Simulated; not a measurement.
# How far is PAW off for LaHg2?

```
La Hg
1.0
     4.96000    0.04960    0.04960
    -2.43705    4.27069    0.01815
     0.03650    0.03650    3.65000
La Hg
1 2
Cartesian
  0.0000 0.0000 0.0000
  0.0451 2.8801 1.6711
  2.5144 1.4767 2.0466
```

Atom numbers follow the list: La1, Hg2, Hg3.

The geometry is COD entry 1538192, unchecked; take it as a test cell. The listed cell was then made from it by scaling, straining or moving an atom.

No spin–orbit coupling, which matters for the heavy atoms here.

Levels of theory: DFT, PBEsol, PAW with the program's default frozen-core files, scalar-relativistic; DFT, PBEsol, all-electron PAW with datasets made for the crystal, scalar-relativistic.

For PAW: a Γ-centred 10×10×11 k mesh, Fermi–Dirac smearing of 0.03 eV, cutoff 420 eV, no spin polarisation; the PAW files were made with PBE, and the program remakes their frozen cores for this functional. The crystal-made all-electron datasets (AE datasets) take a cutoff of 260 eV at this cell. The runs share mesh, smearing and spin set-up. Plane-wave (PAW) pressures include the program's estimate of the Pulay term.

Stress and pressure are positive in compression.

The change that made this cell: equal xy, yz and zx engineering shear strains of +2 %.

No spin–orbit coupling: at heavy atoms the gradients can be off by tens of per cent for that reason.

In a metal, gradients converge slowly with the k mesh: the values move by tens of per cent from one mesh to another, at times in sign, so only the comparison on one mesh counts.

PAW results:

```tsv
quantity	PAW
pressure (GPa)	-0.70
stress xx (GPa)	-0.03
stress yy (GPa)	-0.47
stress zz (GPa)	-1.59
stress yz (GPa)	-0.43
stress xz (GPa)	-0.22
stress xy (GPa)	-0.55
force on Hg2, z (eV/Å)	0.279
largest principal field gradient Vzz at La1 (10²¹ V/m²)	7.90
largest principal field gradient Vzz at Hg2 (10²¹ V/m²)	24.23
```

Problem. What does all-electron PAW (datasets made for this crystal) give for the same quantities?

Solution. 
| quantity | AE datasets |
| --- | --- |
| pressure (GPa) | -0.68 |
| stress xx (GPa) | -0.01 |
| stress yy (GPa) | -0.45 |
| stress zz (GPa) | -1.57 |
| stress yz (GPa) | -0.43 |
| stress xz (GPa) | -0.22 |
| stress xy (GPa) | -0.55 |
| force on Hg2, z (eV/Å) | 0.279 |
| largest principal field gradient Vzz at La1 (10²¹ V/m²) | 7.90 |
| largest principal field gradient Vzz at Hg2 (10²¹ V/m²) | 24.05 |

Of two timed runs behind this (inputs of 3 atoms), the shorter took 2.6 min of wall time and the longer 5.2 min, on one thread of Arm Neoverse N1. Launch command: `dft run input.yaml --threads 1 --pin off --max-ram 4096MiB --backend cpu --events-out ev --progress --plain --runs-dir out`. The hosts were shared, and the program was a development build.
